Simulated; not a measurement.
Input and command of a calculation (plane waves; scalar-relativistic PAW potentials unless the input names others):

```yaml
crystal:
  lattice:
    - [1.443110059, 0.833179981, 4.7287898733]
    - [-1.443110059, 0.833179981, 4.7287898733]
    - [0.0, -1.666359962, 4.7287898733]
  atoms:
    - { symbol: Li, position: [0.0, 0.0, 0.0] }
    - { symbol: Ga, position: [0.5, 0.5, 0.5] }
    - { symbol: O, position: [0.2425791354, 0.2425791354, 0.2425791354] }
    - { symbol: O, position: [0.7574208646, 0.7574208646, 0.7574208646] }
basis:
  ecutwfc: 500
kpoints:
  mp_grid: { grid: [11, 11, 11] }
hamiltonian:
  xc: r2scan
scf:
  occupations: { method: gaussian, width: 0.02 }
output:
  forces: true
  eigenvalues: true
  stress: true
```

```bash
dft run input.yaml --threads 1 --pin off --max-ram 2560MiB --backend cpu --events-out ev --progress --plain --runs-dir out
```

Abridged log:
```
Pseudopotentials: kind: paw
Pseudopotential: Li, paw, valence charge 3, recommended cutoff 500 eV (meta_gga)
Pseudopotential: Ga, paw, valence charge 13, recommended cutoff 500 eV (meta_gga)
Pseudopotential: O, paw, valence charge 6, recommended cutoff 500 eV (meta_gga)
Functional definition: r2SCAN
Crystal: 4 atoms, lattice volume = 34.115 Å³
Basis set: ecut = 500 eV, 845 PW (Γ), FFT grids on a1−a3, a2−a3, a3, exchange–correlation on 96×96×160 points (64 copies of the dense FFT grid, shifted against one another)
Bands: 18, of which v1, the nominal top of the filled ones, is band 14 counted from 1 (13 counted from 0)
Symmetry: 12 space group operations
Space group: R-3m (ITA 166), of the structure as read, at distance tolerance 3.2e-5 Å
k-points: 146 of 1331
Initial density: superposition of atomic densities (neutral atoms: chi_scale 0, normalization atom), corrected by the library's trained network
Initial wavefunctions: pseudopotential atomic-orbital guess
Functional: x = r2scan, c = r2scan; τ floored in thin density (d = 2e-4 eV/Å³)
SCF iter   1: F=—  HF=-5135.966185 eV  |F-HF|=—  |Δ(HF+E_count)|=         —  Δρ=1.17e-2  dr2=2.07e-2  dr2_τ=1.34e-1  ethr=1.77e-3  ⟨swp⟩=6.0  Hψ=12262  notcnv=0
SCF iter   2: F=—  HF=-5136.070746 eV  |F-HF|=—  |Δ(HF+E_count)|=   1.05e-1  Δρ=5.17e-3  dr2=4.42e-3  dr2_τ=2.87e-4  ethr=7.40e-5  ⟨swp⟩=3.0  Hψ=6736  notcnv=0
SCF iter   3: F=—  HF=-5136.071191 eV  |F-HF|=—  |Δ(HF+E_count)|=   4.44e-4  Δρ=2.86e-3  dr2=9.69e-4  dr2_τ=1.08e-4  ethr=1.58e-5  ⟨swp⟩=2.0  Hψ=4805  notcnv=0
SCF iter   4: F=—  HF=-5136.071147 eV  |F-HF|=—  |Δ(HF+E_count)|=   4.43e-5  Δρ=8.81e-4  dr2=2.43e-4  dr2_τ=4.15e-5  ethr=3.46e-6  ⟨swp⟩=2.0  Hψ=4815  notcnv=0
SCF iter   5: F=—  HF=-5136.071083 eV  |F-HF|=—  |Δ(HF+E_count)|=   6.36e-5  Δρ=1.43e-4  dr2=6.00e-6  dr2_τ=4.88e-7  ethr=8.67e-7  ⟨swp⟩=2.1  Hψ=4012  notcnv=0
SCF iter   6: F=—  HF=-5136.071080 eV  |F-HF|=—  |Δ(HF+E_count)|=   2.89e-6  Δρ=4.27e-5  dr2=3.33e-7  dr2_τ=4.96e-8  ethr=2.14e-8  ⟨swp⟩=2.0  Hψ=4064  notcnv=0
SCF iter   7: F=-5136.071080 eV  HF=-5136.071080 eV  |F-HF|=3.65e-8  |Δ(HF+E_count)|=   2.46e-8  Δρ=1.50e-5  dr2=5.56e-8  dr2_τ=2.33e-9  ethr=3.57e-10  ⟨swp⟩=5.0  Hψ=10644  notcnv=0
SCF 1 converged in 7 iterations: F = -5136.071080 eV  dr2 = 5.56e-8
SCF converged after 7 iterations
Free energy (F): -5136.071080 eV
Harris-Foulkes:  -5136.071080 eV  (|F-HF|=3.65e-8)
Internal energy: -5136.071080 eV  (E = F + TS)
E sigma→0 (E₀):  -5136.071080 eV
Fermi energy:    10.044223 eV
--- Forces (eV/Å), atoms counted from 1 ---
  atom   1  Li     0.00000000     0.00000000     0.00000000
  atom   2  Ga     0.00000000     0.00000000     0.00000000
  atom   3  O      0.00000000     0.00000000     0.00039195
  atom   4  O      0.00000000     0.00000000    -0.00039195
--- Stress (GPa, compression-positive) ---
        4.362912       0.000000       0.000000
        0.000000       4.362912       0.000000
        0.000000       0.000000       4.396795
  P = ⅓ Tr σ = 4.3742 GPa (43.742 kbar)
```

Apart from outputs, empty bands and the relaxation, which only the reference makes, the input differs from a reference run on usual settings in kpoints.mp_grid.grid: [9, 9, 9] → [11, 11, 11]. The reference, at the same geometry, ended its own course with pressure 4.37 GPa, largest force 0.000 eV/Å, gap on the mesh 5.11 eV. This run converged in 7 SCF iterations with an energy at zero smearing within 0.01 meV/atom of the reference's, pressure 4.37 GPa, largest force 0.000 eV/Å, gap on the mesh 5.09 eV.

Time: 9.3 s on 1 thread of Arm Neoverse V2 (shared host), peak memory 0.47 GiB.